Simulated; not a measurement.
Theory: DFT r2SCAN, scalar-relativistic, plane waves, PAW.

Structure of SrPd5:

```
CELL_PARAMETERS angstrom
5.41438 0.00000 0.00000
-2.70719 4.68899 0.00000
0.00000 0.00000 4.38504
ATOMIC_POSITIONS crystal
Sr 0.00000 0.00000 0.00000
Pd 0.33333 0.66667 0.00000
Pd 0.66667 0.33333 0.00000
Pd 0.50000 0.00000 0.50000
Pd 0.50000 0.50000 0.50000
Pd 0.00000 0.50000 0.50000
```

Settings: cutoff 500 eV, Γ-centred mesh 12×12×8 on the computed 6-atom cell, Gaussian smearing of 0.10 eV; no spin polarisation.

Levels along Γ–M–K–Γ–A–L–H–A | L–M | H–K, in eV from the Fermi level, sorted by energy at each point. Points in fractions of the primitive reciprocal vectors: Γ (0.000 0.000 0.000), M (0.500 0.000 0.000), K (0.333 0.333 0.000), A (0.000 0.000 0.500), L (0.500 0.000 0.500), H (0.333 0.333 0.500).
```csv
point,"k (1/Å, with 2π)",band 46,band 47,band 48,band 49,band 50,band 51,band 52
Γ,0.000,-0.95,-0.95,0.25,0.25,0.31,2.26,2.70
-,0.096,-0.96,-0.96,0.16,0.23,0.25,1.82,2.78
-,0.191,-0.99,-0.99,-0.07,0.01,0.25,1.15,2.84
-,0.287,-1.04,-1.03,-0.38,-0.31,0.25,0.51,2.44
-,0.383,-1.09,-1.09,-0.69,-0.67,-0.06,0.25,2.10
-,0.479,-1.14,-1.14,-1.00,-0.97,-0.50,0.25,1.85
-,0.574,-1.21,-1.20,-1.17,-1.14,-0.79,0.25,1.71
M,0.670,-1.35,-1.25,-1.19,-1.10,-0.92,0.25,1.66
-,0.725,-1.35,-1.25,-1.23,-1.06,-0.92,0.25,1.53
-,0.780,-1.33,-1.30,-1.27,-0.99,-0.92,0.25,1.24
-,0.836,-1.32,-1.30,-1.28,-0.92,-0.90,0.25,0.90
-,0.891,-1.32,-1.25,-1.25,-0.91,-0.82,0.25,0.56
-,0.946,-1.31,-1.24,-1.21,-0.87,-0.74,0.25,0.26
-,1.002,-1.29,-1.25,-1.19,-0.82,-0.69,0.03,0.25
K,1.057,-1.26,-1.26,-1.18,-0.73,-0.73,-0.05,0.25
-,1.167,-1.33,-1.20,-1.17,-0.97,-0.53,0.15,0.25
-,1.278,-1.36,-1.13,-1.09,-1.08,-0.28,0.25,0.56
-,1.388,-1.19,-1.12,-0.90,-0.85,0.03,0.25,1.08
-,1.499,-1.06,-1.06,-0.52,-0.51,0.25,0.44,1.68
-,1.609,-1.01,-1.00,-0.16,-0.09,0.25,1.00,2.32
-,1.720,-0.97,-0.96,0.13,0.20,0.25,1.72,2.81
Γ,1.831,-0.95,-0.95,0.25,0.25,0.31,2.26,2.70
-,1.933,-0.93,-0.93,0.16,0.16,0.31,2.27,2.34
-,2.035,-0.85,-0.85,-0.09,-0.09,0.31,1.58,2.28
-,2.138,-0.68,-0.68,-0.44,-0.44,0.31,0.69,2.30
-,2.240,-0.80,-0.80,-0.43,-0.43,-0.21,0.31,2.32
-,2.342,-0.88,-0.82,-0.82,-0.13,-0.13,0.31,2.30
-,2.445,-0.72,-0.72,-0.61,0.12,0.12,0.31,2.08
A,2.547,-0.68,-0.68,-0.51,0.23,0.23,0.31,1.98
-,2.643,-0.70,-0.67,-0.54,0.18,0.19,0.27,2.00
-,2.738,-0.73,-0.65,-0.58,-0.02,0.02,0.25,1.95
-,2.834,-0.76,-0.74,-0.45,-0.32,-0.24,0.24,1.55
-,2.930,-0.85,-0.78,-0.65,-0.55,-0.23,0.24,1.15
-,3.026,-0.96,-0.94,-0.78,-0.70,0.04,0.23,0.80
-,3.121,-1.17,-1.07,-0.78,-0.62,0.23,0.33,0.53
L,3.217,-1.24,-1.14,-0.78,-0.54,0.23,0.42,0.49
-,3.272,-1.24,-1.13,-0.80,-0.53,0.20,0.41,0.52
-,3.327,-1.23,-1.12,-0.85,-0.50,0.12,0.36,0.59
-,3.383,-1.22,-1.09,-0.92,-0.46,-0.02,0.30,0.69
-,3.438,-1.16,-1.07,-1.00,-0.39,-0.22,0.21,0.82
-,3.493,-1.09,-1.06,-1.06,-0.46,-0.31,0.11,0.96
-,3.548,-1.09,-1.06,-1.02,-0.70,-0.22,0.00,1.11
H,3.604,-1.08,-1.07,-1.07,-0.83,-0.11,-0.11,1.26
-,3.714,-1.15,-1.00,-0.75,-0.72,-0.31,0.15,0.84
-,3.825,-1.10,-0.90,-0.86,-0.41,-0.29,0.39,0.50
-,3.935,-1.06,-1.02,-0.81,-0.17,-0.14,0.00,0.91
-,4.046,-0.91,-0.72,-0.64,-0.33,0.00,0.02,1.38
-,4.156,-0.79,-0.64,-0.55,-0.19,0.12,0.15,1.85
-,4.267,-0.71,-0.66,-0.55,0.14,0.21,0.25,2.00
A,4.377,-0.68,-0.68,-0.51,0.23,0.23,0.31,1.98
L,4.377,-1.24,-1.14,-0.78,-0.54,0.23,0.42,0.49
-,4.480,-1.21,-1.16,-0.77,-0.76,0.09,0.20,0.80
-,4.582,-1.20,-1.09,-1.00,-0.68,-0.33,0.09,1.41
-,4.684,-1.22,-1.08,-1.04,-0.65,-0.46,-0.10,2.08
-,4.787,-1.20,-1.15,-1.00,-0.88,-0.36,-0.19,2.25
-,4.889,-1.23,-1.18,-1.06,-0.96,-0.67,0.04,1.93
-,4.991,-1.27,-1.23,-1.11,-0.98,-0.93,0.20,1.73
M,5.094,-1.35,-1.25,-1.19,-1.10,-0.92,0.25,1.66
H,5.094,-1.08,-1.07,-1.07,-0.83,-0.11,-0.11,1.26
-,5.196,-1.03,-1.00,-1.00,-0.80,-0.26,-0.26,1.54
-,5.298,-0.95,-0.95,-0.74,-0.72,-0.48,-0.48,1.27
-,5.401,-0.92,-0.92,-0.67,-0.66,-0.66,-0.44,0.75
-,5.503,-0.95,-0.95,-0.75,-0.75,-0.69,-0.16,0.32
-,5.606,-1.06,-1.06,-0.88,-0.76,-0.76,0.06,0.07
-,5.708,-1.19,-1.19,-1.19,-0.74,-0.74,-0.03,0.20
K,5.810,-1.26,-1.26,-1.18,-0.73,-0.73,-0.05,0.25
```

Cost: 1 run of about 3.4 core-minutes, on Intel Xeon Platinum 8488C (Sapphire Rapids) (shared hosts).